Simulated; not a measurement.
# ZnCu, one cell by several methods

```
Zn Cu
1.0
     2.92055    0.00000    0.00000
     0.00000    2.92055    0.00000
     0.00000    0.00000    2.92055
Zn Cu
1 1
Direct
  0.50000 0.50000 0.50000
  0.00000 0.00000 0.00000
```

Atom numbers follow the list: Zn1, Cu2.

The cell is the one relaxed in the Materials Project (mp-987), not relaxed further here; entries there can be hypothetical.

Levels of theory: DFT, r2SCAN, PAW with the program's default frozen-core files, scalar-relativistic; DFT, r2SCAN, all-electron LAPW, scalar-relativistic.

For PAW: a Γ-centred 12×12×12 k mesh, Fermi–Dirac smearing of 0.05 eV, cutoff 500 eV, no spin polarisation; the PAW files were made with PBE, and the program remakes their frozen cores for this functional. LAPW targets a basis error of 1 meV/atom. The runs share mesh, smearing and spin set-up. Plane-wave (PAW) pressures include the program's estimate of the Pulay term.

Stress and pressure are positive in compression.

Levels count from the Fermi level.

PAW results:

```
                      quantity     PAW
                pressure (GPa)   -0.08
highest filled level at M (eV)  -2.052
  lowest empty level at M (eV)   2.119
highest filled level at R (eV)  -2.534
  lowest empty level at R (eV)   4.574
```

Q: What does full-potential LAPW give for the same quantities?

A: 
```csv
quantity,LAPW
pressure (GPa),-0.13
highest filled level at M (eV),-2.055
lowest empty level at M (eV),2.123
highest filled level at R (eV),-2.529
lowest empty level at R (eV),4.576
```

Timing: of two timed runs behind this (inputs of 2 atoms), the shorter took 15 s of wall time and the longer 16 s, on one thread (processor not recorded). The program was a development build.
